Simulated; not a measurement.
Runs of the program on YSe. It takes space group Fm-3m (No. 225, cubic). The conventional cell has a = 5.703 Å, b = 5.703 Å, c = 5.703 Å, α = 90.00°, β = 90.00°, γ = 90.00°. Y (site symmetry m-3m) is surrounded by 6 Se at 2.85 Å. Se (site symmetry m-3m) has 6 Y at 2.85 Å as nearest neighbours.

| level | gap on the mesh (eV) | pressure (GPa) | relaxed volume (Å³/atom) |
| --- | --- | --- | --- |
| PBEsol+D3(BJ) | none | 0.0 | 22.24 |
| PBEsol | none | 0.0 | 23.05 |
| PBEsol+D3(BJ)-ATM | none | 0.0 | 22.34 |
| PBEsol+D4 | none | 0.0 | (a) |

Alike in all rows: task relaxation of cell and atoms; potentials or basis built-in PAW; no spin polarisation; cell relaxed; k mesh 8 × 8 × 8; cutoff (eV) 420; smearing fermi-dirac 0.05 eV.

Q: Estimate the missing entries.

A: (a) 22.67.

Caveats: the plane-wave basis is chosen anew once the cell has moved, so the energies of steps on either side of that aren't comparable; the PAW data sets come from PBE, with cores solved anew for the run's functional, which leaves a small shift of forces and pressure; pairwise dispersion overbinds metals, which lowers pressure and volume (some runs).

A k mesh can miss the band edges, and the runs leave out spin-orbit coupling on Se, Y.

A gap of «none» marks a metal or a gap under the smearing width.

Time and hardware: 4 timed runs behind this (inputs of 2 atoms) needed 1.9 to 2.3 s of wall time each, on 2 threads of Intel Xeon 6975P-C (Granite Rapids). Among them: PBEsol cell relaxation, 1.9 s; PBEsol+D3(BJ) cell relaxation, 2.2 s; PBEsol+D4 cell relaxation, 2.3 s. Each time covers all that its run computed. The hosts were shared, so the times are rough. The program was a development build.
